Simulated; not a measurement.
HfPd:

```
Hf Pd
1.0
     3.30558    0.00000    0.00000
     0.00000    3.30558    0.00000
     0.00000    0.00000    3.30558
Hf Pd
1 1
Cartesian
  0.0000 0.0000 0.0000
  1.6528 1.6528 1.6528
```

The cell comes from a database or a generator and needn't be the stable form of this composition.

* Program: an electronic-structure code
* Task: relaxation of cell and atoms
* Functional: RPBE
* Potentials or basis: built-in PAW
* Cutoff: 420 eV (not typed: the program's choice for these potentials)
* k mesh: 8 × 8 × 8
* Occupations: fermi-dirac, width 0.05 eV
* Spin: no spin polarisation

At the start: volume 18.06 Å³/atom.

Task: Where does the relaxation end?

Result: It ends after 5 steps and the volume is 18.94 Å³/atom (+4.8 %); space group Pm-3m (No. 221, to 0.05 Å).

The path:
```tsv
step	energy change (eV)	largest force (eV/Å)	volume (Å³)
1	0.0000	0.0000	36.12
2	-0.0371	0.0000	38.16
3	-0.0382	0.0000	37.89
4	-0.0382	0.0000	37.87
5	-0.0388	0.0000	37.87
```

Final structure:
```cif
data_structure
_symmetry_space_group_name_H-M 'P 1'
_symmetry_Int_Tables_number 1
_cell_length_a 3.3582
_cell_length_b 3.3582
_cell_length_c 3.3582
_cell_angle_alpha 90.000
_cell_angle_beta 90.000
_cell_angle_gamma 90.000
_cell_volume 37.87
loop_
_atom_site_label
_atom_site_type_symbol
_atom_site_fract_x
_atom_site_fract_y
_atom_site_fract_z
_atom_site_occupancy
Hf1 Hf 0.00000 0.00000 0.00000 1
Pd1 Pd 0.50000 0.50000 0.50000 1
```

Caveat: the plane-wave basis is chosen anew once the cell has moved, so the energies of steps on either side of that aren't comparable; the PAW data sets come from PBE, with cores solved anew for the run's functional, which leaves a small shift of forces and pressure.

Cost: the RPBE cell relaxation behind this (2 atoms in its input) needed 2.5 s of wall time on 2 threads of AMD EPYC 9R45 (Zen 5), with a peak memory of 0.39 GiB. The command was `dft run input.yaml --threads 2 --pin off --max-ram 5632MiB --backend cpu --events-out ev --progress --plain --runs-dir out`. The host was shared, so the time is rough. The program was a development build.
